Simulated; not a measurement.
Crystal: WO3.

```xyz
12
Lattice="7.2980 0.0000 0.0000 -3.6490 6.3203 0.0000 0.0000 0.0000 3.8990" Properties=species:S:1:pos:R:3 pbc="T T T"
W    -1.8245    3.1601    0.0000
W     1.8245    3.1601    0.0000
W     3.6490    0.0000    0.0000
O     2.3208    1.3399    0.0000
O    -1.3282    4.9804    0.0000
O     3.6490    3.6405    0.0000
O     1.3282    4.9804    0.0000
O     4.9772    1.3399    0.0000
O     0.0000    2.6798    0.0000
O    -1.8245    3.1601    1.9495
O     1.8245    3.1601    1.9495
O     3.6490    0.0000    1.9495
```

```yaml
Program: an electronic-structure code
Task: relaxation of cell and atoms
Functional: RPBE
Potentials_or_basis: built-in PAW
Cutoff: "420 eV (not typed: the program's choice for these potentials)"
k_mesh: 3 × 3 × 5
Occupations: fermi-dirac, width 0.05 eV
Spin: no spin polarisation
```

At the start: volume 14.99 Å³/atom.

Task: How do energy, volume and symmetry change on relaxing?

Result: It ends after 9 steps and the volume is 15.51 Å³/atom (+3.5 %); space group P6/mmm (No. 191, to 0.05 Å).

The path:
| step | energy change (eV) | largest force (eV/Å) | volume (Å³) |
| --- | --- | --- | --- |
| 1 | 0.0000 | 0.2126 | 179.84 |
| 2 | -0.3251 | 0.1036 | 186.59 |
| 3 | -0.3328 | 0.0033 | 185.90 |
| 4 | -0.3329 | 0.0002 | 185.87 |
| 5 | -0.3616 | 0.0003 | 185.87 |
| 6 | -0.3610 | 0.0009 | 186.13 |
| 7 | -0.3623 | 0.0009 | 186.13 |
| 8 | -0.3622 | 0.0001 | 186.17 |
| 9 | -0.3622 | 0.0001 | 186.17 |

Final structure:
```
CELL_PARAMETERS angstrom
7.47800 0.00000 0.00000
-3.73900 6.47613 0.00000
0.00000 0.00000 3.84418
ATOMIC_POSITIONS crystal
W 0.00000 0.50000 0.00000
W 0.50000 0.50000 0.00000
W 0.50000 0.00000 0.00000
O 0.42897 0.21448 0.00000
O 0.21448 0.78552 0.00000
O 0.78552 0.57103 0.00000
O 0.57103 0.78552 0.00000
O 0.78552 0.21448 0.00000
O 0.21448 0.42897 0.00000
O 0.00000 0.50000 0.50000
O 0.50000 0.50000 0.50000
O 0.50000 0.00000 0.50000
```

Caveat: the plane-wave basis is chosen anew once the cell has moved, so the energies of steps on either side of that aren't comparable; the pressure holds a Pulay correction of +0.5 GPa for the finite cutoff; the PAW data sets come from PBE, with cores solved anew for the run's functional, which leaves a small shift of forces and pressure.

Time and hardware: a run of the RPBE cell relaxation behind this (12 atoms in its input) took 19 s (wall time) on 4 threads of Arm Neoverse V1, with a peak memory of 0.59 GiB. Command: `dft run input.yaml --threads 4 --pin off --max-ram 11264MiB --backend cpu --events-out ev --progress --plain --runs-dir out`. The host was shared, so the time is rough. The program was a development build.
